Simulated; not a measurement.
Space group Pm-3m (No. 221). a = 3.585 Å, b = 3.585 Å, c = 3.585 Å, α = 90.00°, β = 90.00°, γ = 90.00°
```json
{"atom": "Ga", "site": "1a", "symmetry": "m-3m", "x": "0.0000", "y": "0.0000", "z": "0.0000"}
{"atom": "Ni", "site": "3c", "symmetry": "4/mm.m", "x": "0.5000", "y": "0.0000", "z": "0.5000"}
```

Equation of state of this GaNi3 structure (not necessarily the ground state), with shape and atoms relaxed at each volume where symmetry leaves them free. It has no gap at any of these volumes. Level of theory: DFT PBE, scalar-relativistic, plane waves, PAW.

Cutoff 420 eV; k points 12×12×12 on the computed 4-atom cell (Γ-centred); Gaussian smearing, width 0.10 eV; collinear spin.

```tsv
V (Å³/atom)	E − E(largest V) (meV/atom)	P (GPa)
10.135	65.30	31.28
10.480	8.88	21.30
10.826	-27.76	12.93
11.171	-47.81	5.90
11.517	-53.94	0.00
11.862	-48.38	-4.96
12.208	-33.01	-9.11
12.669	0.00	-13.61
```

Task: Fit a third-order Birch–Murnaghan equation to E(V).

Result: V0 = 11.52 Å³/atom, B0 = 180 GPa, B0' = 4.8.

Wall times with 4 atoms in the input, where recorded: PBE single point (7 runs), 26 to 34 s each; PBE cell relaxation, 92 s. They ran on one thread of Intel Xeon Platinum 8259CL (Skylake/Cascade Lake). Each time covers all that its run computed. The hosts were shared, and the program was a development build.
